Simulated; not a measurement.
# CrCuO2, several self-consistent solutions

```
Cr Cu O
1.0
     2.97400    0.00000    0.00000
    -1.48700    2.57556    0.00000
     0.00000    0.00000   11.40000
Cr Cu O
2 2 4
Direct
  0.00000 0.00000 0.00000
  0.00000 0.00000 0.50000
  0.33333 0.66667 0.25000
  0.66667 0.33333 0.75000
  0.33333 0.66667 0.08810
  0.66667 0.33333 0.58810
  0.33333 0.66667 0.41190
  0.66667 0.33333 0.91190
```

All energies were calculated with an electronic-structure code (PBE; 420 eV; 11×11×3 Γ-centred mesh; fermi-dirac occupations of width 0.050 eV). The atoms are fixed and numbered as listed; spin is collinear, without spin-orbit coupling.

The cycle has several fixed points for this cell. Moments (μB):

| state | Cr1 | Cr2 | other atoms together | size of the net moment a cell |
| --- | --- | --- | --- | --- |
| A | 2.39 | -2.39 | 0.00 | 0.00 |
| B | 2.40 | 2.40 | 0.05 | 6.00 |
| C | 0.00 | 0.00 | 0.00 | 0.00 |

Site moments are taken in small spheres that don't touch (radius about 0.4 of the atom's shortest bond), so those of the magnetic atoms read low, and they needn't add up to the net moment. State C was run without spin polarisation.

What is the order in energy at zero smearing?

State A (antiparallel, compensated) comes first by a margin too small to trust; B (parallel moments) lies 0.6 meV above it, C (without moments) lies 335 meV above it, all counted an atom of the cell. The two lowest differ by only 2.4 meV for each atom with a column above, which mesh or functional could overturn.

What does magnetism gain here?

335 meV an atom of the cell, or 1341 meV for each Cr atom, against state C, which has none. A run without spin would miss this and give wrong energies and forces. That state isn't the paramagnet, which keeps its moments, so this is no ordering energy.

The cell is that of a Crystallography Open Database entry, unchanged.

Caveats: only orders that fit this cell and collinear spins were tried, so the true order may need a larger cell or canted moments; atoms and cell are not relaxed, and each state would relax in its own way; semilocal functionals without U often misplace the states of 3d oxides, halides and chalcogenides; the k mesh is coarse, so differences of a few meV are uncertain where a state is a metal; one start a pattern, so a lower state of the same pattern may exist; the nearest magnetic pairs stand parallel in every state found, so their coupling isn't measured; the nearest magnetic atoms form triangles, which frustrates antiparallel coupling, so the true order may be non-collinear or need another cell.
